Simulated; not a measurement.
HoSi2Ir2:

```
Ir Ho Si
1.0
    -2.02100    2.02100    4.85350
     2.02100   -2.02100    4.85350
     2.02100    2.02100   -4.85350
Ir Ho Si
2 1 2
Direct
  0.24503 0.75777 0.50702
  0.75337 0.24757 0.49963
  0.01402 0.00042 0.01521
  0.61782 0.60758 0.98295
  0.38067 0.36571 0.00191
```

The cell isn't the ideal one: atoms moved at random, drawn with an rms of 0.05 Å.

A run of the program on this cell left the log below. Logs are shortened: lines on timing, memory, paths and dates and some standing lists are left out, and cuts for length are marked.

```text
Warning: RAYON_NUM_THREADS=2 ignored (pool sized by the plan → 2); use --threads N
Engine: dft, aarch64-unknown-linux-gnu
Pseudopotentials: kind: paw
Pseudopotential: Ir, paw, valence charge 17, recommended cutoff 420 eV (normal), Ir.paw
Pseudopotential: Ho, paw, valence charge 21, recommended cutoff 420 eV (normal), Ho.paw
Pseudopotential: Si, paw, valence charge 4, recommended cutoff 420 eV (normal), Si.paw
Functional definition: PBEsol
  exchange = pbesol_x
  correlation = pbesol_c
Crystal: 5 atoms, lattice volume = 79.295 Å³
Basis set: ecut = 420 eV, 1573 PW (Γ), exchange–correlation on 80×80×80 points (8 copies of the dense FFT grid, shifted against one another)
Bands: 41, of which v1, the nominal top of the filled ones, is band 32 counted from 1 (31 counted from 0)
Symmetry: 1 space group operations
Space group: P1 (ITA 1), of the structure as read, at distance tolerance 4.3e-5 Å
Magnetic group: BNS 1.1 (UNI 1), of the structure as read, at distance tolerance 4.3e-5 Å
k-points: 365 of 729 (time reversal used)
Non-local potential: Ir, projectors of the file, l = 0: 3, l = 1: 2, l = 2: 2, l = 3: 1
Non-local potential: Ho, projectors of the file, l = 0: 3, l = 1: 2, l = 2: 2, l = 3: 3
Non-local potential: Si, projectors of the file, l = 0: 2, l = 1: 2, l = 2: 2
PAW form: soft (Blöchl's): semilocal exchange-correlation on the pseudo side does not see the compensation charge
PAW frozen core: Ir, regenerated for the run's functional, and the local potential with it (the file was generated under x = pbe(κ = 0.804, μ = 0.2195149727645171), c = pbe(β = 0.06672455060314922))
PAW frozen core: Ho, regenerated for the run's functional, and the local potential with it (the file was generated under x = pbe(κ = 0.804, μ = 0.2195149727645171), c = pbe(β = 0.06672455060314922))
[... 47 lines left out ...]
Free energy (F): -36054.197539 eV
Harris-Foulkes:  -36054.197539 eV  (|F-HF|=5.17e-9)
Internal energy: -36054.171435 eV  (E = F + TS)
E sigma→0 (E₀):  -36054.184487 eV
Entropy (-TS):   -0.026104 eV (-5.221 meV/atom)
Fermi energy:    17.855296 eV
--- Per-component energies (eV) ---
  E_band       = -219.010865
  E_kinetic    = 1714.938027
  E_local      = -6936.128701  (includes V_loc(G=0)·N_el)
  E_nonlocal   = 831.032654
  E_hartree    = 2891.754984
  E_xc         = -843.657683
  E_vxc        = -926.423865  (∫ρ·V_xc dr)
  E_paw        = -26068.428410  (= ΣΔE_a)
  E_vpaw       = -685.934333  (= ΣTr[D̂ρ^β])
  E_aug_tail   = 0.000183  (compensation charges beyond the density's cutoff)
  E_ewald      = -7645.167271
  E_core_change = 1.484782  (= ΣΔE_core)
  E_smearing   = -0.026104  (= −TS)
  E_closure    = 0.000000  (closes the sum)
  Σ components = -36054.197539   (vs F -36054.197539, Δ=0.00e0)
--- Forces (eV/Å), atoms counted from 1 ---
  atom   1  Ir    -1.32491480     0.25257975    -0.14701986
  atom   2  Ir     0.13261118     0.08137288    -0.39756596
  atom   3  Ho    -0.15953960    -0.28393092    -0.10911052
  atom   4  Si     0.57166775     0.21136709    -0.54133547
  atom   5  Si     0.78017734    -0.26139122     1.19503187
  max |Σ_I F_I| component: 2.43e-6 eV/Å
--- Stress (GPa, compression-positive) ---
        3.763692      -0.206895       0.815307
       -0.206886       4.337596      -0.482330
        0.815266      -0.482468       7.707495
  P = ⅓ Tr σ = 5.2696 GPa (52.696 kbar)
--- Band table (eV; the first three rows and the last of 730) ---
  k-point 0 ↑: bands = ["-74.6664", "-74.6436", "-31.7720", "-31.7606", "-31.5354", "-31.5280", "-31.4402", "-31.3850", "-30.0512", "-5.0518", "-5.0351", "-4.9956", "5.7482", "8.9602", "10.5814", "11.9616", "12.3192", "12.3287", "14.4658", "14.6519", "14.7254", "14.7352", "14.7619", "14.9131", "14.9478", "15.5292", "15.5749", "15.6488", "15.8052", "15.8549", "16.5138", "16.7145", "16.7808", "17.4672", "18.4037", "20.5328", "20.6077", "21.3182", "21.9712", "22.2976", "22.4057"]
  k-point 1 ↑: bands = ["-74.6651", "-74.6448", "-31.7720", "-31.7351", "-31.5641", "-31.5274", "-31.4369", "-31.3883", "-30.0503", "-5.0505", "-5.0460", "-5.0116", "6.0166", "9.0840", "10.7919", "11.8741", "12.3402", "12.5244", "13.8409", "14.2082", "14.6864", "14.7219", "14.7289", "14.9376", "15.3798", "15.4971", "15.5347", "15.5529", "15.8242", "15.9362", "16.1460", "16.3227", "16.6312", "17.3606", "18.7104", "19.2488", "21.1151", "21.8179", "22.2902", "22.6266", "23.6478"]
  k-point 2 ↑: bands = ["-74.6619", "-74.6480", "-31.7808", "-31.6655", "-31.6375", "-31.5207", "-31.4286", "-31.3961", "-30.0481", "-5.0748", "-5.0540", "-5.0396", "6.7219", "9.3837", "10.8675", "11.9283", "12.7324", "12.8332", "13.0177", "13.3247", "14.6641", "14.6837", "14.7179", "14.7753", "15.2966", "15.3558", "15.3871", "15.5427", "15.7760", "15.8076", "15.8210", "16.0824", "16.4721", "17.1527", "18.5691", "18.9483", "21.9993", "22.2806", "22.8810", "23.0851", "23.2036"]
  k-point 364 ↓: bands = ["-74.6589", "-74.6493", "-31.7767", "-31.6936", "-31.6093", "-31.5266", "-31.4207", "-31.3983", "-28.5038", "-4.0386", "-3.9662", "-3.9523", "7.3254", "9.2173", "10.9929", "11.9974", "12.4185", "13.1189", "13.1982", "13.3946", "14.5169", "14.8964", "15.1540", "15.3103", "15.9268", "16.5897", "17.3718", "17.4941", "17.5500", "17.6181", "18.0726", "18.4039", "18.4696", "18.4906", "18.9003", "19.4685", "21.6030", "22.0574", "23.2402", "23.4575", "23.7889"]
```

**Question.** Write the input and the command behind it.

**Answer.** Single point with PBEsol, collinear spin, ferromagnetic start. The files as run (others can give the same):

input.yaml
```yaml
crystal:
  lattice:
    - [-2.021, 2.021, 4.8535]
    - [2.021, -2.021, 4.8535]
    - [2.021, 2.021, -4.8535]
  atoms:
    - { symbol: Ir, position: [0.245028, 0.757767, 0.507017], spin: 0.6 }
    - { symbol: Ir, position: [0.753372, 0.247571, 0.499628], spin: 0.6 }
    - { symbol: Ho, position: [0.014024, 0.000422, 0.01521], spin: 4.0 }
    - { symbol: Si, position: [0.617819, 0.607576, -0.017047] }
    - { symbol: Si, position: [0.38067, 0.365707, 0.001905] }
hamiltonian:
  xc: pbesol
  pseudopotentials: { kind: paw }
magnetization:
  spin_polarized: true
kpoints:
  mp_grid: { grid: [9, 9, 9] }
scf:
  occupations: { method: fermi_dirac, width: 0.05 }
output:
  forces: true
  stress: true
  eigenvalues: true
```

Potentials or basis: built-in PAW.
The run is started by
```sh
$ dft run input.yaml --threads 2 --pin off --max-ram 5632MiB --backend cpu --events-out ev --progress --plain --runs-dir out
```

Caveat: the magnetic or orbital state may not be the lowest; without U or exact exchange the f levels are misplaced, which can close gaps and shift moments and volumes; the PAW data sets come from PBE, with cores solved anew for the run's functional, which leaves a small shift of forces and pressure.

The PBEsol single point behind this (5 atoms in its input) took 9.3 min of wall time on 2 threads of Arm Neoverse V2, with a peak memory of 1.6 GiB. The host was shared, and the program was a development build.
